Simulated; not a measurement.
Wires are cut from relaxed bulk In2Pt (Fm-3m, 22.64 Å³/atom, gap on the mesh 0.00 eV); atoms and period are relaxed, and energies count from that bulk.

Level of theory: DFT PBE, scalar-relativistic, plane waves, PAW.

Settings: cutoff 420 eV, Γ-centred mesh 1×1×5 on the computed 18-atom cell, Gaussian smearing of 0.05 eV; no spin polarisation.

Start ([001] wire, 18 host atoms a period):

```xyz
18
Lattice="17.1000 0.0000 0.0000 0.0000 17.4000 0.0000 0.0000 0.0000 6.4768" Properties=species:S:1:pos:R:3 pbc="T T T"
In    9.3596    9.5096    4.8576
In    9.3596    6.2712    4.8576
In    9.3596   12.7480    4.8576
Pt    7.7404    4.6520    0.0000
Pt    7.7404   11.1288    0.0000
In    9.3596    6.2712    1.6192
In    9.3596   12.7480    1.6192
In    9.3596    9.5096    1.6192
Pt    7.7404    7.8904    3.2384
In    6.1212    9.5096    1.6192
In   12.5980    9.5096    1.6192
In    6.1212    6.2712    1.6192
Pt   10.9788   11.1288    3.2384
In    6.1212    6.2712    4.8576
In    6.1212    9.5096    4.8576
In   12.5980    9.5096    4.8576
Pt    4.5020    7.8904    0.0000
Pt   10.9788    7.8904    0.0000
```

Relax it.

The free energy falls by 51 meV/atom.

* excess energy (eV per host atom): 0.564
* line energy (eV/Å): 1.585
* period (Å): 6.403
* gap on the mesh (eV): 0
* highest filled level or Fermi level under vacuum (eV): 4.17

Relaxed structure:
```yaml
crystal:
  lattice:
    - [17.10000, 0.00000, 0.00000]
    - [0.00000, 17.40000, 0.00000]
    - [0.00000, 0.00000, 6.40296]
  atoms:
    - { symbol: In, position: [0.53967, 0.53897, 0.75481] }
    - { symbol: In, position: [0.56847, 0.35167, 0.73504] }
    - { symbol: In, position: [0.53795, 0.72531, 0.74049] }
    - { symbol: Pt, position: [0.46458, 0.28898, 0.00000] }
    - { symbol: Pt, position: [0.45401, 0.63664, 0.00000] }
    - { symbol: In, position: [0.56847, 0.35167, 0.26496] }
    - { symbol: In, position: [0.53795, 0.72531, 0.25951] }
    - { symbol: In, position: [0.53967, 0.53897, 0.24519] }
    - { symbol: Pt, position: [0.44940, 0.45037, 0.50000] }
    - { symbol: In, position: [0.34908, 0.56733, 0.26494] }
    - { symbol: In, position: [0.72928, 0.53720, 0.25953] }
    - { symbol: In, position: [0.36118, 0.36361, 0.24081] }
    - { symbol: Pt, position: [0.63119, 0.62888, 0.50000] }
    - { symbol: In, position: [0.36118, 0.36361, 0.75919] }
    - { symbol: In, position: [0.34908, 0.56733, 0.73506] }
    - { symbol: In, position: [0.72928, 0.53720, 0.74047] }
    - { symbol: Pt, position: [0.28525, 0.46525, 0.00000] }
    - { symbol: Pt, position: [0.63902, 0.45476, 0.00000] }
```

Spin-orbit coupling is left out, which matters for the bands of heavy elements.

Each run keeps its start's symmetry and one magnetic start, so lower states can exist.

Time: 11 min on 4 threads of Arm Neoverse V1, on a shared host, peak memory 3.8 GiB.